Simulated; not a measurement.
## Bands of HfZn2

```
Hf Zn
1.0
     0.00000    3.66000    3.66000
     3.66000    0.00000    3.66000
     3.66000    3.66000    0.00000
Hf Zn
2 4
Cartesian
  3.6600 3.6600 3.6600
  5.4900 5.4900 5.4900
  0.9150 0.9150 0.9150
  0.9150 2.7450 2.7450
  2.7450 2.7450 0.9150
  2.7450 0.9150 2.7450
```

Atoms are numbered in the order listed.

The conventional cell has a = 7.320 Å, b = 7.320 Å, c = 7.320 Å, α = 90.00°, β = 90.00°, γ = 90.00°. Hf (atom 1) is surrounded by 12 Zn at 3.03 Å and 4 Hf at 3.17 Å. Around Zn (atom 3) lie 6 Zn at 2.59 Å.

The cell is COD entry 7221109, as deposited and not checked against the literature; nothing was relaxed.

No spin–orbit coupling, which matters for the heavy atoms here.

Level of theory: DFT, PBE, all-electron LAPW, scalar-relativistic.

Settings: a Γ-centred 7×7×7 k mesh, Fermi–Dirac smearing of 0.05 eV, basis error target 0.5 meV/atom, no spin polarisation.

Points in fractions of the reciprocal vectors of this cell: Γ (0, 0, 0), X (0.5, 0, 0.5), U (0.625, 0.25, 0.625), K (0.375, 0.375, 0.75), L (0.5, 0.5, 0.5), W (0.5, 0.25, 0.75). The path joins them by straight lines in the order Γ–X–U–K–Γ–L–W–X; legs that retrace an earlier one aren't tabulated. Energies are in eV from the Fermi level.

Q: Metal or insulator at this level of theory?

A: No gap opens: metallic or semimetallic.

Q: Tabulate bands 80 to 85, counted from the lowest band of the run, along the path.

A: 
```
k (1/Å)  point  band 80  band 81  band 82  band 83  band 84  band 85
   0.00      Γ    -1.72    -1.72    -1.05    -1.05    -1.05     2.38
   0.21           -1.74    -1.64    -0.70    -0.70    -0.05     3.01
   0.43           -1.70    -1.07    -0.16    -0.16     0.67     3.03
   0.64           -2.36    -0.22     0.26     0.26     1.46     1.95
   0.86      X    -2.49     0.45     0.45     0.82     0.82     2.57
   0.93           -2.16     0.38     0.45     0.76     0.93     2.28
   1.01           -1.64     0.27     0.48     0.59     1.17     1.87
   1.09           -1.12     0.19     0.36     0.53     1.43     1.47
   1.16      U    -0.65     0.12     0.12     0.62     1.00     1.81
   1.29           -0.53    -0.08     0.07     0.69     0.85     1.90
   1.42           -0.68    -0.09    -0.02     0.57     0.98     1.79
   1.56           -0.53    -0.08     0.07     0.69     0.85     1.90
   1.69      K    -0.65     0.12     0.12     0.62     1.00     1.81
   1.92           -0.60    -0.16    -0.05    -0.01     1.21     1.46
   2.14           -1.19    -1.03    -0.37    -0.23     0.65     2.71
   2.37           -1.58    -1.57    -0.77    -0.69     0.05     2.94
   2.60      Γ    -1.72    -1.72    -1.05    -1.05    -1.05     2.38
   2.78           -1.64    -1.64    -0.79    -0.79    -0.18     2.83
   2.97           -1.33    -1.33    -0.40    -0.40     0.54     3.33
   3.16           -0.96    -0.96    -0.15    -0.15     0.21     3.26
   3.34      L    -0.79    -0.79    -0.14    -0.07    -0.07     2.99
   3.49           -1.14    -0.66    -0.24    -0.05     0.36     2.50
   3.64           -0.75    -0.17    -0.08     0.04     0.77     1.87
   3.80           -0.68    -0.09    -0.02     0.57     0.98     1.79
   3.95      W    -0.94    -0.05    -0.05     0.88     0.88     2.24
   4.06           -1.16     0.06     0.06     0.90     0.90     2.18
   4.16           -1.63     0.24     0.24     0.92     0.92     2.17
   4.27           -2.16     0.38     0.38     0.87     0.87     2.34
   4.38      X    -2.49     0.45     0.45     0.82     0.82     2.57
```

The run behind this (6 atoms in its input) needed 56 s of wall time on 2 threads (processor not recorded). The program was a development build.
